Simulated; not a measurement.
# LiBH7N: a single-point run

Wanted: field gradients for LiBH7N.

Computed with an electronic-structure code (DFT, PBE, plane-wave PAW, default files, scalar-relativistic, unless a step's input says otherwise).

### 1 The starting structure

The structure is orthorhombic, space group Pnma (No. 62). The conventional cell has a = 5.998 Å, b = 4.511 Å, c = 14.706 Å, α = 90.00°, β = 90.00°, γ = 90.00°. Li (site symmetry m) has 6 H at 2.03 to 2.30 Å and 1 N at 2.07 Å as nearest neighbours. B (site symmetry m) has 4 H at 1.23 Å as nearest neighbours. Around H (site symmetry m) lie 1 N at 1.03 Å. Around H (site symmetry 1) lie 1 N at 1.02 Å. H (site symmetry m) has 1 B at 1.23 Å as nearest neighbours. H (site symmetry 1) has 1 B at 1.23 Å as nearest neighbours. Around N (site symmetry m) lie 3 H at 1.02 to 1.03 Å.

Coordinates:

```xyz
40
Lattice="5.9984 0.0000 0.0000 0.0000 4.5114 0.0000 0.0000 0.0000 14.7056" Properties=species:S:1:pos:R:3 pbc="T T T"
Li    2.2784    3.3835   13.6347
Li    5.2776    3.3835    8.4236
Li    3.7201    1.1278    1.0709
Li    0.7208    1.1278    6.2819
B     2.5154    3.3835    1.4330
B     5.5146    3.3835    5.9198
B     3.4830    1.1278   13.2725
B     0.4838    1.1278    8.7858
H     0.6339    3.3835   11.5893
H     3.6331    3.3835   10.4690
H     5.3646    1.1278    3.1162
H     2.3654    1.1278    4.2366
H     5.8809    4.1924   12.7922
H     2.8817    2.5747    9.2661
H     0.1176    1.9367    1.9133
H     3.1168    0.3190    5.4395
H     0.1176    0.3190    1.9133
H     3.1168    1.9367    5.4395
H     5.8809    2.5747   12.7922
H     2.8817    4.1924    9.2661
H     1.4596    3.3835    0.8003
H     4.4588    3.3835    6.5525
H     4.5388    1.1278   13.9052
H     1.5396    1.1278    8.1531
H     3.4798    3.3835    0.6629
H     0.4806    3.3835    6.6899
H     2.5186    1.1278   14.0427
H     5.5178    1.1278    8.0156
H     2.5605    4.3736    2.1536
H     5.5597    2.3935    5.1992
H     3.4380    2.1179   12.5520
H     0.4388    0.1378    9.5063
H     3.4380    0.1378   12.5520
H     0.4388    2.1179    9.5063
H     2.5605    2.3935    2.1536
H     5.5597    4.3736    5.1992
N     0.4803    3.3835   12.6034
N     3.4795    3.3835    9.4549
N     5.5182    1.1278    2.1021
N     2.5190    1.1278    5.2506
```

### 2 The run

The input, input.yaml:

```yaml
crystal:
  lattice:
    - [5.99843, 0.0, 0.0]
    - [0.0, 4.511362, 0.0]
    - [0.0, 0.0, 14.705552]
  atoms:
    - { symbol: Li, position: [0.379828, 0.75, 0.927179] }
    - { symbol: Li, position: [0.879828, 0.75, 0.572821] }
    - { symbol: Li, position: [0.620172, 0.25, 0.072821] }
    - { symbol: Li, position: [0.120172, 0.25, 0.427179] }
    - { symbol: B, position: [0.419341, 0.75, 0.097447] }
    - { symbol: B, position: [0.919341, 0.75, 0.402553] }
    - { symbol: B, position: [0.580659, 0.25, 0.902553] }
    - { symbol: B, position: [0.080659, 0.25, 0.597447] }
    - { symbol: H, position: [0.105671, 0.75, 0.788092] }
    - { symbol: H, position: [0.605671, 0.75, 0.711908] }
    - { symbol: H, position: [0.894329, 0.25, 0.211908] }
    - { symbol: H, position: [0.394329, 0.25, 0.288092] }
    - { symbol: H, position: [0.980401, 0.929294, 0.869891] }
    - { symbol: H, position: [0.480401, 0.570706, 0.630109] }
    - { symbol: H, position: [0.019599, 0.429294, 0.130109] }
    - { symbol: H, position: [0.519599, 0.070706, 0.369891] }
    - { symbol: H, position: [0.019599, 0.070706, 0.130109] }
    - { symbol: H, position: [0.519599, 0.429294, 0.369891] }
    - { symbol: H, position: [0.980401, 0.570706, 0.869891] }
    - { symbol: H, position: [0.480401, 0.929294, 0.630109] }
    - { symbol: H, position: [0.243331, 0.75, 0.054422] }
    - { symbol: H, position: [0.743331, 0.75, 0.445578] }
    - { symbol: H, position: [0.756669, 0.25, 0.945578] }
    - { symbol: H, position: [0.256669, 0.25, 0.554422] }
    - { symbol: H, position: [0.580121, 0.75, 0.045076] }
    - { symbol: H, position: [0.080121, 0.75, 0.454924] }
    - { symbol: H, position: [0.419879, 0.25, 0.954924] }
    - { symbol: H, position: [0.919879, 0.25, 0.545076] }
    - { symbol: H, position: [0.426854, 0.969455, 0.146446] }
    - { symbol: H, position: [0.926854, 0.530545, 0.353554] }
    - { symbol: H, position: [0.573146, 0.469455, 0.853554] }
    - { symbol: H, position: [0.073146, 0.030545, 0.646446] }
    - { symbol: H, position: [0.573146, 0.030545, 0.853554] }
    - { symbol: H, position: [0.073146, 0.469455, 0.646446] }
    - { symbol: H, position: [0.426854, 0.530545, 0.146446] }
    - { symbol: H, position: [0.926854, 0.969455, 0.353554] }
    - { symbol: "N", position: [0.080065, 0.75, 0.857051] }
    - { symbol: "N", position: [0.580065, 0.75, 0.642949] }
    - { symbol: "N", position: [0.919935, 0.25, 0.142949] }
    - { symbol: "N", position: [0.419935, 0.25, 0.357051] }
kpoints:
  mp_grid: { grid: [6, 7, 3] }
scf:
  occupations: { method: fixed }
  max_iter: 60
hamiltonian:
  xc: pbe
  pseudopotentials: { kind: paw }
output:
  forces: true
  stress: true
  populations: true
  efg:
    quadrupole_moments_barn: { Li: -0.0401, B: 0.04059, H: 0.00285783, "N": 0.02044 }
    contact_densities: true
```

The run is started by

```console
$ dft run input.yaml --threads 1 --pin off --max-ram 2560MiB --backend cpu --events-out ev --progress --plain --runs-dir out
```

Q: Will this input give a usable result? If not, why, and what should change?

The program finished normally. Convergence says nothing about whether the input makes sense.

Fixed occupations are right only where a gap separates filled from empty bands at every k-point. This system has one (5.64 eV on the mesh), so they are sound here.

The occupations need no remedy; a run with other occupations serves as a check.

Time and hardware: of two timed runs behind this (inputs of 40 atoms), the shorter took 85 s of wall time and the longer 1.7 min, on one thread of Arm Neoverse V1. The hosts were shared with other jobs. The program was a development build.
